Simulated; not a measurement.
**Ag3SI, one cell by several methods**

```
Ag S I
1.0
     4.89000    0.00000    0.00000
     0.00000    4.89000    0.00000
     0.00000    0.00000    4.89000
Ag S I
3 1 1
Direct
  0.50000 0.50000 0.00000
  0.00000 0.50000 0.50000
  0.50000 0.00000 0.50000
  0.50000 0.50000 0.50000
  0.00000 0.00000 0.00000
```

Atom numbers follow the list: Ag1, Ag2, Ag3, S4, I5.

The cell is COD entry 1510010, as deposited and not checked against the literature; nothing was relaxed.

No spin–orbit coupling, which matters for the heavy atoms here.

Methods: DFT, PBE, PAW with the program's default frozen-core files, scalar-relativistic; DFT, PBE, all-electron PAW with datasets made for the crystal, scalar-relativistic; DFT, PBE, all-electron LAPW, scalar-relativistic.

For PAW: a Γ-centred 5×5×5 k mesh, Fermi–Dirac smearing of 0.03 eV, cutoff 420 eV, no spin polarisation. The crystal-made all-electron datasets (AE datasets) take a cutoff of 260 eV at this cell. LAPW targets a basis error of 1 meV/atom. The runs share mesh, smearing and spin set-up. Plane-wave (PAW) pressures include the program's estimate of the Pulay term.

Stress and pressure are positive in compression.

Spin–orbit coupling is left out, which moves gradients at and beside heavy atoms by some per cent and at worst by a factor of two.

Levels count from the top of the valence band.

```csv
quantity,PAW,AE datasets,LAPW
pressure (GPa),3.32,3.35,3.35
band gap (eV),0.774,0.775,0.775
highest filled level at X (eV),-1.243,-1.244,-1.244
lowest empty level at X (eV),2.632,2.632,2.632
highest filled level at R (eV),-1.047,-1.047,-1.047
lowest empty level at R (eV),4.979,4.979,4.979
field gradient Vzz at Ag1 (10²¹ V/m²),-11.83,-11.76,–
```

PAW's pressure differs from the LAPW value by -0.03 GPa. Datasets made for the crystal and LAPW share parts of one code, so their agreement isn't an independent check.

Run times: 3 timed runs behind this (inputs of 5 atoms) took 18 to 26 s of wall time each, on 2 threads (processor not recorded). The program was a development build.
